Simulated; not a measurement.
## TiGa3: strain energy, fitted

TiGa3, I4/mmm, a = 3.761 Å, c = 8.732 Å. The structure is a COD entry; whether it is the stable form wasn't checked. The program: r2SCAN, PAW, 500 eV, Γ-centred 10×10×4 mesh on 8 atoms, Gaussian smearing 0.10 eV; no spin polarisation. Series: strain along c alone, the other axes held, atoms fixed by symmetry; x is the strain in per cent. y is the free energy over the unstrained cell, V0 = 15.444 Å³/atom.

| x (%) | y (meV/atom) |
| --- | --- |
| -3.0 | ? |
| -2.0 | 4.10 |
| -1.0 | 0.97 |
| 0.0 | 0.00 |
| 1.0 | 1.02 |
| 2.0 | 3.87 |
| 3.0 | 8.44 |

Q: Fit y = c2 x² + c3 x³ to the other rows, turn c2 into a modulus, and predict the missing energy.

A: Least squares on the rows shown. y = 0.9916 x² − 0.01732 x³. In eV per unit strain² c2 is 9.916; this is C33 with relaxed ions (E = ½ C33 V0 ε²): 2 × 9.916 × 160.2 / (15.444) = 206 GPa. The unstrained cell keeps some stress along the strain, worth a slope of 0.05 meV/atom per %, which the form leaves out. At x = -3.0 the fit asked for gives 9.39 meV/atom. The run gave 9.57 meV/atom, so the fit is 0.18 meV/atom too low, 1.9 % of the span of the series, against an rms of 0.03 meV/atom on the fitted rows. The row lies outside the fitted range. With a term in x⁴ added, a fit to the same known rows predicts 9.20 meV/atom, further off still.

Timing: 7 of the runs behind this (r2SCAN single point; inputs of 8 atoms) took 30 s to 1.9 min of wall time each (median 82 s), on one thread of Arm Neoverse V1 or Intel Xeon 6975P-C (Granite Rapids). Launch command: `dft run input.yaml --threads 1 --pin off --max-ram 2560MiB --backend cpu --events-out ev --progress --plain --runs-dir out`. The hosts were shared, and the program was a development build.
